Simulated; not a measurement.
**CaHg: enthalpy against pressure**

CaHg, Pm-3m, a = 3.719 Å. The structure is a Materials Project entry; whether it is the stable form wasn't checked. The program: PBEsol, PAW, 420 eV, Γ-centred 12×12×12 mesh on 2 atoms, Gaussian smearing 0.10 eV; no spin polarisation. Cell and atoms are relaxed at each pressure, and no other structure is tried, so the rows at high pressure may lie past a change of phase. y is the enthalpy over the state at zero pressure; there V0 = 25.708 Å³/atom. The pressures are the targets, met within 0.07 GPa.

```
P (GPa) y (eV/atom)
   -2.0      -0.3294
    0.0       0.0000
    2.0       0.3138
    5.0       0.7626
   10.0            ?
   20.0       2.7656
   40.0       5.0878
```

Task: Fit y = c1 P + c2 P² + c3 P³ to the other rows, say what c1 and c2 mean, and predict the missing value.

Result: Least squares on the rows shown. y = 0.15949 P − 0.0013163 P² + 1.2722×10⁻⁵ P³. Since dH/dP = V, c1 is V0: 0.15949 eV/GPa × 160.2 = 25.550 Å³ against 25.708; c2 = −V0/(2B0) gives B0 = 61 GPa, where a Birch–Murnaghan fit to the volumes of the same runs (not shown) gives 42 GPa: a cubic over this range folds the higher terms into c2. Above P = −c2/(3 c3) = 34 GPa the cubic's slope, the volume, would rise with pressure, so the form fails there. At P = 10.0 the fit asked for gives 1.4760 eV/atom. The run gave 1.4674 eV/atom, so the fit is 0.0086 eV/atom too high, 0.16 % of the span of the series, against an rms of 0.0028 eV/atom on the fitted rows. With a term in P⁴ added, a fit to the same known rows predicts 1.4632 eV/atom, a smaller miss on the other side.

Spin–orbit coupling is left out, which can shift energies with elements as heavy as these.

Run times: 7 of the runs behind this (inputs of 2 atoms) took 11 to 16 s of wall time each (median 14 s), on one thread (processor not recorded). For example: PBEsol cell relaxation, 15 s. The program was a development build.
